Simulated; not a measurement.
Runs of the program on LiHg. It takes space group Pm-3m (No. 221, cubic). Conventional cell: a = 3.287 Å, b = 3.287 Å, c = 3.287 Å, α = 90.00°, β = 90.00°, γ = 90.00°. Hg (site symmetry m-3m) is surrounded by 8 Li at 2.85 Å. Around Li (site symmetry m-3m) lie 8 Hg at 2.85 Å.

| task | level | cell | target pressure (GPa) | gap on the mesh (eV) | pressure (GPa) | relaxed volume (Å³/atom) |
| --- | --- | --- | --- | --- | --- | --- |
| relaxation of cell and atoms | PBE | relaxed | - | none | 0.0 | (a) |
| relaxation of cell and atoms | PBE | relaxed to 10 GPa | 10 | none | 10.0 | - |
| relaxation of cell and atoms | PBE | relaxed to 2 GPa | 2 | none | 2.0 | - |
| relaxation of cell and atoms | PBE | relaxed to 30 GPa | 30 | none | 30.0 | - |
| relaxation of cell and atoms | PBE | relaxed to 5 GPa | 5 | none | 5.0 | - |
| relaxation of cell and atoms | LDA | relaxed | - | none | 0.0 | 16.38 |
| relaxation of cell and atoms | PBE | relaxed to 20 GPa | 20 | none | 20.0 | - |
| relaxation of the atoms | PBE | atoms relaxed | - | none | 2.0 | - |

Alike in all rows: potentials or basis built-in PAW; no spin polarisation; k mesh 8 × 8 × 8; cutoff (eV) 420; smearing fermi-dirac 0.05 eV.

Task: Fill in the values left out.

Result: (a) 18.86.

Caveats: the plane-wave basis is chosen anew once the cell has moved, so the energies of steps on either side of that aren't comparable (some runs); the volume moved by over 15 % (some runs); the PAW data sets come from PBE, with cores solved anew for the run's functional, which leaves a small shift of forces and pressure (some runs); the relaxation stopped at its first step, so nothing moved (some runs); the thresholds are loose for stress (some runs).

A k mesh can miss the band edges, and the runs leave out spin-orbit coupling on Hg.

A gap of «none» marks a metal or a gap under the smearing width.

Wall time of the runs with 2 atoms in the input: PBE relaxation, 0.42 s; LDA cell relaxation, 1.3 s; PBE cell relaxation (6 runs), 0.61 to 1.7 s each. They ran on 2 threads of AMD EPYC 9R45 (Zen 5). Launch command: `dft run input.yaml --threads 2 --pin off --max-ram 5632MiB --backend cpu --events-out ev --progress --plain --runs-dir out`. This isn't a like-for-like benchmark. The hosts were shared with other jobs. The program was a development build.
